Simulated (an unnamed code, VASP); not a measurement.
**BN in two plane-wave programs**

Wanted: the spread between two codes on one cell, functional and k mesh. The structure shown comes from an earlier run, which isn't shown and may have moved the atoms alone.

Main program and level: unnamed code; plane waves, with VASP 6.6.1 beside it; LDA.

## Step 1: Set-up

Symmetry: P6_3/mmc, No. 194, hexagonal system. The conventional cell has a = 2.489 Å, b = 2.489 Å, c = 6.495 Å, α = 90.00°, β = 90.00°, γ = 120.00°. Nearest to B lie 3 N at 1.44 Å. N has 3 B at 1.44 Å nearest. Farther neighbours and most contacts between anions are not listed.

## Step 2: unnamed code: elastic constants, LDA, pair 1

The unnamed code runs on its default PAW (the set named soft_2) files.

Elastic constants are differences of stresses under small strains, so they test the stress and the mesh.

Input file input.yaml:

```yaml
crystal:
  lattice:
    - [2.4889804562, 0.0, 0.0]
    - [-1.2444902281, 2.1555203046, 0.0]
    - [0.0, 0.0, 6.4951750338]
  atoms:
    - { symbol: B, position: [0.3333333333, 0.6666666667, 0.25] }
    - { symbol: B, position: [0.6666666667, 0.3333333333, 0.75] }
    - { symbol: "N", position: [0.3333333333, 0.6666666667, 0.75] }
    - { symbol: "N", position: [0.6666666667, 0.3333333333, 0.25] }
kpoints:
  mp_grid: { grid: [9, 9, 4] }
hamiltonian:
  xc: lda
scf:
  occupations: { method: gaussian, width: 0.02 }
output:
  forces: true
  stress: true
  eigenvalues: true
basis:
  ecutwfc: 590.0
elastic:
  mode: relaxed_ion
  stencil: two_point
```

Command:

```
dft run input.yaml --threads 4 --pin off --max-ram 8192MiB --backend cpu --events-out ev --progress --plain --runs-dir out
```

Numbers of over 12 decimals in the logs are rounded to 6 here.

Output:

```text
Engine: dft, aarch64-unknown-linux-gnu
Pseudopotentials: kind: paw
Pseudopotential: B, paw, valence charge 3, recommended cutoff 420 eV (normal), B.paw
Pseudopotential: N, paw, valence charge 5, recommended cutoff 420 eV (normal), N.paw
Functional definition: SPW92
  exchange = slater_x
  correlation = pw_c
Crystal: 4 atoms, lattice volume = 34.847 Å³
Basis set: ecut = 590 eV, 1117 PW (Γ)
Bands: 12, of which v1, the nominal top of the filled ones, is band 8 counted from 1 (7 counted from 0)
Symmetry: 24 space group operations
Space group: P63/mmc (ITA 194), of the structure as read, at distance tolerance 3.3e-5 Å
k-points: 36 of 324
Non-local potential: B, projectors of the file, l = 0: 2, l = 1: 2, l = 2: 1
Non-local potential: N, projectors of the file, l = 0: 2, l = 1: 2, l = 2: 1
PAW form: soft (Blöchl's): semilocal exchange-correlation on the pseudo side does not see the compensation charge
PAW frozen core: B, regenerated for the run's functional, and the local potential with it (the file was generated under x = pbe(κ = 0.804, μ = 0.219515), c = pbe(β = 0.066725))
PAW frozen core: N, regenerated for the run's functional, and the local potential with it (the file was generated under x = pbe(κ = 0.804, μ = 0.219515), c = pbe(β = 0.066725))
PAW one-centre angular grid: B, 110 points (default); XC on 64 Gauss nodes
PAW one-centre angular grid: N, 110 points (default); XC on 64 Gauss nodes
Initial density: superposition of atomic densities (neutral atoms: chi_scale 0, normalization atom), corrected by the library's trained network
Initial wavefunctions: pseudopotential atomic-orbital guess
Functional: x = slater, c = lda
SCF iter   1: F=—  HF=-1052.715589 eV  |F-HF|=—  |Δ(HF+E_count)|=         —  Δρ=8.59e-3  dr2=2.25e-2  ethr=1.77e-3  ⟨swp⟩=6.2  Hψ=2713  notcnv=0
preconditioner: auto → none  [insulator: Δε(μ)=4.118 eV  Ē_g=15.740 eV  σ=0.020 eV  W_gap=1.00  n_scr=4 (ndim 8)  ℏωp=25.2 eV  f_vac=0.016  D(μ)=0.00/eV (n_scr^D=0)  ε∞_Penn≈3.6]
SCF iter   2: F=—  HF=-1052.709979 eV  |F-HF|=—  |Δ(HF+E_count)|=   5.61e-3  Δρ=4.11e-3  dr2=2.46e-3  ethr=1.40e-4  ⟨swp⟩=2.9  Hψ=1102  notcnv=0
SCF iter   3: F=—  HF=-1052.709228 eV  |F-HF|=—  |Δ(HF+E_count)|=   7.51e-4  Δρ=1.61e-3  dr2=3.60e-4  ethr=1.54e-5  ⟨swp⟩=2.1  Hψ=791  notcnv=0
SCF iter   4: F=—  HF=-1052.709137 eV  |F-HF|=—  |Δ(HF+E_count)|=   9.09e-5  Δρ=3.10e-4  dr2=1.52e-5  ethr=2.25e-6  ⟨swp⟩=1.0  Hψ=432  notcnv=0
SCF iter   5: F=—  HF=-1052.709137 eV  |F-HF|=—  |Δ(HF+E_count)|=   1.38e-7  Δρ=2.78e-5  dr2=1.08e-7  ethr=9.47e-8  ⟨swp⟩=2.2  Hψ=720  notcnv=0
SCF iter   6: F=—  HF=-1052.709138 eV  |F-HF|=—  |Δ(HF+E_count)|=   4.39e-7  Δρ=9.66e-6  dr2=1.11e-8  ethr=6.77e-10  ⟨swp⟩=2.6  Hψ=730  notcnv=0
SCF iter   7: F=—  HF=-1052.709138 eV  |F-HF|=—  |Δ(HF+E_count)|=   4.45e-9  Δρ=1.02e-6  dr2=1.24e-10  ethr=6.94e-11  ⟨swp⟩=2.8  Hψ=728  notcnv=0
SCF iter   8: F=—  HF=-1052.709138 eV  |F-HF|=—  |Δ(HF+E_count)|=  4.18e-11  Δρ=2.76e-8  dr2=1.14e-13  ethr=7.78e-13 (applied; sched 1.00e-12)  ⟨swp⟩=2.5  Hψ=772  notcnv=0
SCF iter   9: F=-1052.709138 eV  HF=-1052.709138 eV  |F-HF|=2.27e-13  |Δ(HF+E_count)|=  6.82e-13  Δρ=4.59e-9  dr2=2.46e-15  ethr=1.00e-12  ⟨swp⟩=4.1  Hψ=1431  notcnv=0
SCF 1 converged in 9 iterations: F = -1052.709138 eV  dr2 = 2.46e-15
  greatest PAW one-centre occupation: 0.793 electrons in one spin orbital (limit 2), on the N atom at site 3 (counted from 0), in its partial waves of l = 0
Crystal: 4 atoms, lattice volume = 34.777 Å³
Symmetry: 8 space group operations
k-points: 75 of 324
Initial density: handed on by an earlier stage of this run
Initial wavefunctions: pseudopotential atomic-orbital guess (no wavefunctions were taken with the density)
iter 1 solved again at ethr=3.52e-6 eV; its pass at ethr=3.10e-3 eV (dr2=5.63e-4 eV) is discarded
[...]
preconditioner: auto → none  [insulator: Δε(μ)=4.210 eV  Ē_g=15.818 eV  σ=0.020 eV  W_gap=1.00  n_scr=4 (ndim 8)  ℏωp=25.2 eV  f_vac=0.007  D(μ)=0.00/eV (n_scr^D=0)  ε∞_Penn≈3.5]
[...]
SCF 12 converged in 5 iterations: F = -1052.709124 eV  dr2 = 2.57e-15
Symmetry: 4 space group operations
k-points: 95 of 324
[...]
preconditioner: auto → none  [insulator: Δε(μ)=4.223 eV  Ē_g=15.797 eV  σ=0.020 eV  W_gap=1.00  n_scr=4 (ndim 8)  ℏωp=25.2 eV  f_vac=0.007  D(μ)=0.00/eV (n_scr^D=0)  ε∞_Penn≈3.5]
[...]
SCF 13 converged in 7 iterations: F = -1052.709135 eV  dr2 = 8.91e-14
relax step   1: F+E_penalty+E_count = -1052.70913492 eV  Δ(F+E_penalty+E_count) = +0.000e0 eV  max|allowed force component| = 2.838e-6 eV/Å  Δτ_max = 0.0000 Å  (7 SCF iters, accepted)
[...]
preconditioner: auto → none  [insulator: Δε(μ)=4.222 eV  Ē_g=15.797 eV  σ=0.020 eV  W_gap=1.00  n_scr=4 (ndim 8)  ℏωp=25.2 eV  f_vac=0.007  D(μ)=0.00/eV (n_scr^D=0)  ε∞_Penn≈3.5]
[...]
SCF 14 converged in 2 iterations: F = -1052.709135 eV  dr2 = 2.08e-14
[...]
SCF iter   2: F=—  HF=-1052.709140 eV  |F-HF|=—  |Δ(HF+E_count)|=   2.85e-5  Δρ=2.95e-4  dr2=1.60e-5  ethr=5.32e-7  ⟨swp⟩=1.0  Hψ=1140  notcnv=0
SCF iter   3: F=—  HF=-1052.709135 eV  |F-HF|=—  |Δ(HF+E_count)|=   5.89e-6  Δρ=1.27e-5  dr2=1.51e-8  ethr=1.00e-7  ⟨swp⟩=2.0  Hψ=1867  notcnv=0
SCF iter   4: F=—  HF=-1052.709135 eV  |F-HF|=—  |Δ(HF+E_count)|=   3.71e-7  Δρ=4.29e-6  dr2=4.59e-9  ethr=9.46e-11  ⟨swp⟩=2.0  Hψ=1832  notcnv=0
SCF iter   5: F=—  HF=-1052.709135 eV  |F-HF|=—  |Δ(HF+E_count)|=   1.28e-9  Δρ=1.06e-6  dr2=2.27e-10  ethr=2.87e-11  ⟨swp⟩=2.0  Hψ=1845  notcnv=0
SCF iter   6: F=—  HF=-1052.709135 eV  |F-HF|=—  |Δ(HF+E_count)|=  4.41e-11  Δρ=2.19e-7  dr2=5.55e-12  ethr=1.42e-12  ⟨swp⟩=2.3  Hψ=1770  notcnv=0
SCF iter   7: F=—  HF=-1052.709135 eV  |F-HF|=—  |Δ(HF+E_count)|=  2.27e-13  Δρ=3.42e-8  dr2=9.87e-13  ethr=3.47e-14 (applied; sched 1.00e-12)  ⟨swp⟩=2.5  Hψ=1852  notcnv=0
SCF iter   8: F=-1052.709135 eV  HF=-1052.709135 eV  |F-HF|=2.27e-13  |Δ(HF+E_count)|=  2.27e-13  Δρ=1.26e-8  dr2=3.29e-14  ethr=1.00e-12  ⟨swp⟩=3.0  Hψ=4451  notcnv=0
SCF 15 converged in 8 iterations: F = -1052.709135 eV  dr2 = 3.29e-14
relax step   1: F+E_penalty+E_count = -1052.70913492 eV  Δ(F+E_penalty+E_count) = +0.000e0 eV  max|allowed force component| = 2.853e-6 eV/Å  Δτ_max = 0.0000 Å  (8 SCF iters, accepted)
iter 1 solved again at ethr=1.00e-12 eV; its pass at ethr=3.10e-3 eV (dr2=2.58e-14 eV) is discarded
SCF iter   1: F=—  HF=-1052.709135 eV  |F-HF|=—  |Δ(HF+E_count)|=         —  Δρ=1.26e-8  dr2=3.29e-14  ethr=1.00e-12  ⟨swp⟩=1.3  Hψ=8110  notcnv=0
SCF iter   2: F=-1052.709135 eV  HF=-1052.709135 eV  |F-HF|=2.27e-13  |Δ(HF+E_count)|=  4.55e-13  Δρ=5.04e-9  dr2=5.14e-15  ethr=1.00e-12  ⟨swp⟩=4.3  Hψ=3825  notcnv=0
SCF 16 converged in 2 iterations: F = -1052.709135 eV  dr2 = 5.14e-15
SCF converged after 9 iterations
Free energy (F): -1052.709138 eV
Harris-Foulkes:  -1052.709138 eV  (|F-HF|=2.27e-13)
Internal energy: -1052.709138 eV  (E = F + TS)
E sigma→0 (E₀):  -1052.709138 eV
Fermi energy:    6.914068 eV
--- Per-component energies (eV) ---
  E_band       = -36.799784
  E_kinetic    = 367.317056
  E_local      = -676.497411  (includes V_loc(G=0)·N_el)
  E_nonlocal   = 120.386665
  E_hartree    = 214.303342
  E_xc         = -182.470170
  E_vxc        = -227.550975  (∫ρ·V_xc dr)
  E_paw        = -383.793392  (= ΣΔE_a)
  E_vpaw       = -49.061826  (= ΣTr[D̂ρ^β])
  E_aug_tail   = 0.000024  (compensation charges beyond the density's cutoff)
  E_ewald      = -512.207007
  E_core_change = 0.251757  (= ΣΔE_core)
  E_smearing   = -0.000000  (= −TS)
  E_closure    = 0.000000  (closes the sum)
  Σ components = -1052.709138   (vs F -1052.709138, Δ=0.00e0)
--- Forces (eV/Å), atoms counted from 1 ---
  atom   1  B     -0.00000000    -0.00000000     0.00000000
  atom   2  B      0.00000000     0.00000000     0.00000000
  atom   3  N      0.00000000    -0.00000000     0.00000000
  atom   4  N     -0.00000000     0.00000000     0.00000000
  max |Σ_I F_I| component: 8.33e-17 eV/Å
--- Stress (GPa, compression-positive) ---
        0.025957      -0.000000       0.000000
       -0.000000       0.025957       0.000000
        0.000000       0.000000      -0.007525
  P = ⅓ Tr σ = 0.0148 GPa (0.148 kbar)
--- Band table (eV; the first three rows and the last of 36) ---
  k-point 0: bands = [... 4 lower, 3.4880, 3.4880, 3.5334, 3.5334, 9.9060, 15.1701, 16.4026, 16.4026]
  k-point 1: bands = [... 4 lower, 3.4946, 3.4946, 3.5267, 3.5267, 10.6740, 14.3165, 16.4238, 16.4238]
  k-point 2: bands = [... 4 lower, 3.5106, 3.5106, 3.5106, 3.5106, 12.4618, 12.4618, 16.4758, 16.4758]
  k-point 35: bands = [... 4 lower, -2.2674, -2.2674, 4.8013, 4.8013, 9.3440, 9.3440, 16.4710, 16.4710]
--- Elastic constants: 3 strain directions × 2 members + reference (group order 24) ---
  dense FFT box of the reference and of every strained cell: 20×20×54
  strains applied: 11, 33, 23; error gains: componentwise 1.00 (the most a stress slope's error grows in a printed constant), spectral 1.41 (1 for all six strains in a standard setting)
  C = ∂σ_k/∂η_j (tension-positive GPa; Voigt order 11 22 33 23 13 12):
       917.420    219.165      2.429      0.000      0.000      0.000
       219.165    917.420      2.429      0.000      0.000      0.000
         2.429      2.429     28.098      0.000      0.000     -0.000
         0.000      0.000      0.000      5.410     -0.000      0.000
         0.000      0.000      0.000     -0.000      5.410      0.000
        -0.000      0.000      0.000      0.000      0.000    349.127
  reference stress σ⁰ (GPa):     -0.026     -0.026      0.008     -0.000     -0.000      0.000
  C* (energy form; C + prestress term) asymmetry max|C*_kj − C*_jk| = 3.334e-2 GPa — a small one proves nothing (zero by symmetry where the batch's group is 432, −43m or m−3m); a large one is finite-difference/SCF noise where every solve meets its electron count
  moduli (Voigt/Reuss/Hill, GPa): K = 256.78/26.98/141.88   G = 181.25/11.80/96.53   E = 236.05   ν = 0.223
  mechanically stable: yes (min eigenvalue of sym C = 5.41 GPa)
  strain η (Voigt 11):  stress-route row diagonal C_11 = 917.42 GPa, energy-path curvature d²(F+E_count+ΔE)/dδ²/Ω₀ = 917.46 GPa
         δ    σ_11 (GPa)             F (eV)   n_scf  n_hpsi   n_pw
    -2.000e-3      -1.8703       -1052.7087256       2   10408   1155   relax 4 steps, max|allowed force component| 5.30e-6 eV/Å
     2.000e-3       1.7994       -1052.7087526       2   10394   1159   relax 3 steps, max|allowed force component| 7.69e-8 eV/Å
  strain η (Voigt 33):  stress-route row diagonal C_33 = 28.10 GPa, energy-path curvature d²(F+E_count+ΔE)/dδ²/Ω₀ = 28.12 GPa
         δ    σ_33 (GPa)             F (eV)   n_scf  n_hpsi   n_pw
    -2.000e-3      -0.0495       -1052.7091285       7    8964   1155   relax 0 steps, max|allowed force component| 3.52e-16 eV/Å
     2.000e-3       0.0629       -1052.7091241       5    7154   1167   relax 0 steps, max|allowed force component| 5.93e-16 eV/Å
  strain η (Voigt 23):  stress-route row diagonal C_44 = 5.41 GPa, energy-path curvature d²(F+E_count+ΔE)/dδ²/Ω₀ = 5.41 GPa
         δ    σ_23 (GPa)             F (eV)   n_scf  n_hpsi   n_pw
    -2.000e-3      -0.0108       -1052.7091349       2   13173   1157   relax 1 steps, max|allowed force component| 2.84e-6 eV/Å
     2.000e-3       0.0108       -1052.7091349       2   13163   1157   relax 1 steps, max|allowed force component| 2.85e-6 eV/Å
```

It took 8.2 s on 4 threads of Arm Neoverse V2, shared host; peak memory 0.37 GiB.

(Continued in part 2 of 3.)

[Lines on the potential files, build, host, timing and source positions are cut from VASP's logs without a mark.]

[Logs are printed without paths, hosts, clocks, repeated set-up lines and the standing remarks that a program may print on its own settings, such as how far it seeks lower states.]

[Hosts, paths, dates, database ids (printed as entryN), source tags and the programs' standing remarks are cut or masked in the printed files.]

[VASP runs that did not converge can be left out without a line of their own.]
